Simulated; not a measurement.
Er on a Si site in SiO2: two starts of the same cell (charge -2)

Level of theory: PBE+U (Er 6 eV), collinear spin, scalar-relativistic; plane waves to 420 eV (PAW set soft_2), k-mesh 2×2×2 shifted by half a step.

The host crystal:

```
Si O
1.0
    -2.51315    2.51315    3.68587
     2.51315   -2.51315    3.68587
     2.51315    2.51315   -3.68587
Si O
2 4
Cartesian
  0.0000 0.0000 0.0000
  0.0000 2.5131 1.8429
  0.4648 1.2566 0.9215
  1.2566 2.9780 2.7644
  -1.2566 2.0483 2.7644
  -0.4648 3.7697 0.9215
```

The dopant sits at (0.000, 0.000, 0.000) in fractions of that cell, in a supercell of 24 atoms (matrix rows [[1,-1,0],[1,1,2],[-1,-1,0]]). It takes 1 of 8 such atoms, so the crystal is heavily doped. Both runs start Er with the same moment, and its neighbours at different places; then the atoms relax.

| start | starting moment on Er (μB) | final moment along the start's (μB) | moment of the cell (μB) | 4f electrons (Löwdin, with covalent weight) | nearest neighbours (Å) | gap on the mesh (eV) | carrier in a band of the host |
| --- | --- | --- | --- | --- | --- | --- | --- |
| first (2.10 Å to the neighbours) | 3 | 1.99 | 2.00 | 12.0 | 4 O at 2.20 to 2.23 | 1.56 | no |
| second (2.10 to 2.13 Å to the neighbours) | 3 | 1.99 | 2.00 | 12.0 | 4 O at 2.19 to 2.23 | 1.56 | no |

Problem. Which start ends lower?

Solution. Neither: both end within 0.01 eV, with a moment that matches Er2+ (4f12).

Caveats: open f or d shells may hold a state above the lowest; state may not be the lowest; the supercell is small; a third start could end elsewhere; a known weakness of the program can leave open 4f or 5f shells on a higher state.

Timing: 8 of the runs behind this took 0.77 s to 4.7 min of wall time each (median 35 s), on 8 threads of Intel Xeon Platinum 8488C (Sapphire Rapids). For example: PBE single point (24 atoms), 0.77 s; PBE cell relaxation (6 atoms), 4.7 s; PBE phonon run, 19 s; PBE+U relaxation (4 runs, 24 atoms), 51 s to 4.7 min each. This isn't a like-for-like benchmark. The machines were shared, and the program was a development build.
